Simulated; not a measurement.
Crystal: Te2W.

```
CELL_PARAMETERS angstrom
3.49600 0.00000 0.00000
0.00000 6.28200 0.00000
0.00000 0.00000 14.07000
ATOMIC_POSITIONS crystal
W 0.00000 0.90050 0.50000
W 0.50000 0.09950 0.00000
W 0.50000 0.54140 0.51490
W 0.00000 0.45860 0.01490
Te 0.50000 0.80020 0.36000
Te 0.00000 0.19980 0.86000
Te 0.00000 0.85170 0.11070
Te 0.50000 0.14830 0.61070
Te 0.50000 0.35590 0.15510
Te 0.00000 0.64410 0.65510
Te 0.00000 0.29410 0.40350
Te 0.50000 0.70590 0.90350
```

Base run:

| Quantity | Value |
| --- | --- |
| Program | unnamed code |
| Functional | LDA |
| Potentials or basis | built-in PAW |
| Cutoff | 420 eV (not typed: the program's choice for these potentials) |
| k mesh | 8 × 5 × 2 |
| Occupations | fermi-dirac, width 0.05 eV |
| Spin | no spin polarisation |

Its results: band gap on the k mesh none (metal or under the smearing width); pressure -3.5 GPa; largest force 0.393 eV/Å.

Question: The run is repeated on the same cell with these changes: functional from LDA to PBEsol. What comes out?

Answer: Band gap on the k mesh none (metal or under the smearing width); pressure -1.5 GPa; largest force 0.229 eV/Å.

PBEsol binds less tightly than LDA, so the same cell stands under more pressure.

Caveats: spin-orbit coupling is left out, which moves the levels of the heavy elements; the PAW data sets come from PBE, with cores solved anew for the run's functional, which leaves a small shift of forces and pressure; this functional lacks dispersion, which binds the layers, so the pressure and a relaxed spacing across them are unreliable (some runs).

Wall times with 12 atoms in the input: PBEsol band structure, 1.9 min; LDA band structure, 3.3 min. They ran on 4 threads of Intel Xeon at 2.7 GHz. Launch command: `dft run input.yaml --threads 4 --pin off --max-ram 11264MiB --backend cpu --events-out ev --progress --plain --runs-dir out`. Each time covers all that its run computed. The hosts were shared, and the program was a development build.
